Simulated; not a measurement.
## LiZnPH₂O₅: field gradients at two levels of theory

Cell: a Materials Project structure (computed, not necessarily an observed phase).

Space group Pna2_1 (No. 33); a = 10.8039, b = 8.1647, c = 5.0662 Å.

```csv
site,Wyckoff,site symmetry,x,y,z
Li,4a,1,0.6840,0.1869,0.7977
Zn,4a,1,0.6275,0.3799,0.2993
H9,4a,1,0.9538,0.3233,0.8300
H13,4a,1,0.9993,0.4732,0.6661
P,4a,1,0.8336,0.0900,0.3015
O21,4a,1,0.7752,0.6887,0.9230
O25,4a,1,0.8332,0.9136,0.4220
O29,4a,1,0.8133,0.0749,0.9971
O33,4a,1,0.4561,0.3217,0.3650
O37,4a,1,0.4859,0.9125,0.3328
```

One atom of each set is listed.

First run. All values are calculated (DFT, PBE, plane waves and PAW, scalar-relativistic, 420 eV cutoff, Γ-centred 2×3×5 k-points, Fermi–Dirac smearing 0.02 eV), not measured.

| site | V_zz (10²¹ V/m²) | η |
| --- | --- | --- |
| Li | -0.040 | 0.90 |
| Zn | -2.24 | 0.39 |
| H9 | 3.98 | 0.10 |
| H13 | 3.27 | 0.13 |
| P | -1.16 | 0.25 |
| O21 | 10.27 | 0.48 |
| O25 | 9.45 | 0.62 |
| O29 | 9.37 | 0.58 |
| O33 | 9.95 | 0.31 |
| O37 | -14.19 | 0.80 |

Second run. The same atoms and settings, except that the functional is r2SCAN and the cutoff is 500 eV.

Question: What does the second run give?

Answer: 

```tsv
site	V_zz	η	change of V_zz
Li	-0.040	0.88	0.00
Zn	-2.25	0.38	-0.01
H9	3.90	0.11	-0.08
H13	3.18	0.14	-0.09
P	-1.17	0.32	-0.01
O21	10.32	0.46	+0.05
O25	9.53	0.58	+0.08
O29	9.48	0.54	+0.11
O33	9.94	0.29	-0.01
O37	-14.66	0.79	-0.47
```

The largest change of V_zz is on O37, from -14.19 to -14.66. In per cent, |V_zz| changes by 0 on Zn, -3 to -2 on H, +1 on P, 0 to +3 on O (all sites that start above 0.5).

The lattice is static: at room temperature water may turn and average the couplings of its hydrogen.
For the second run: At this cell the principal stresses reach 5 GPa in size with r2SCAN, which can matter for small gradients. The largest force is 0.6 eV/Å, so the atoms aren't at the calculated equilibrium and relaxing them would move these values. With these PAW files V_zz is typically within 2 to 3 % of all-electron values, but misses above 10 % occur on Zn.

Of two timed runs behind this (inputs of 40 atoms), the shorter took 2.9 min of wall time and the longer 5 min, on one thread of Arm Neoverse V2. Launch command: `dft run input.yaml --threads 1 --pin off --max-ram 2560MiB --backend cpu --events-out ev --progress --plain --runs-dir out`. The hosts were shared with other jobs. The program was a development build.
